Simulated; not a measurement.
NiPt:

```
CELL_PARAMETERS angstrom
2.70994 0.00000 0.00000
0.00000 2.70994 0.00000
0.00000 0.00000 3.57832
ATOMIC_POSITIONS crystal
Pt 0.00000 0.00000 0.00000
Ni 0.50000 0.50000 0.50000
```

The cell comes from a database or a generator and needn't be the stable form of this composition.

Base run:

```yaml
Program: an electronic-structure code
Functional: PBEsol
Potentials_or_basis: all-electron LAPW, scalar-relativistic
Cutoff: 291 eV
Density_cutoff: 1165 eV
Basis_error_allowed: 0.001 eV/atom
k_mesh: 10 × 10 × 8
Occupations: fermi-dirac, width 0.05 eV
Spin: collinear spin, ferromagnetic start
Starting_moments: "[0.0, 1.0] μB"
Hubbard_terms: Ni d U = 2 eV, Pt d U = 2 eV
```

Its results: band gap on the k mesh none (metal or under the smearing width); pressure -3.6 GPa; net moment 1.21 μB per cell; site moments Pt +0.37; Ni +0.88 μB.

Problem. The run is repeated on the same cell with these changes: hubbard terms from Ni d U = 2 eV, Pt d U = 2 eV to none. What comes out?

Solution. Band gap on the k mesh none (metal or under the smearing width); pressure -5.4 GPa; net moment 1.10 μB per cell; site moments Pt +0.37; Ni +0.76 μB.

Caveats: the magnetic state may not be the lowest (some runs); U is the effective U less J, on atomic orbitals that reach past the spheres (some runs); the U is typed as a test and isn't derived for this compound (some runs).

Not every run made on this cell is shown here.

Of two timed runs behind this (inputs of 2 atoms), the shorter needed 72 s of wall time and the longer 86 s, on 2 threads of Arm Neoverse V2 or Intel Xeon Platinum 8259CL (Skylake/Cascade Lake). For example: PBEsol single point, 72 s. Launch command: `dft run input.yaml --threads 2 --pin off --max-ram 6144MiB --backend cpu --events-out ev --progress --plain --runs-dir out`. The hosts were shared, and the program was a development build.
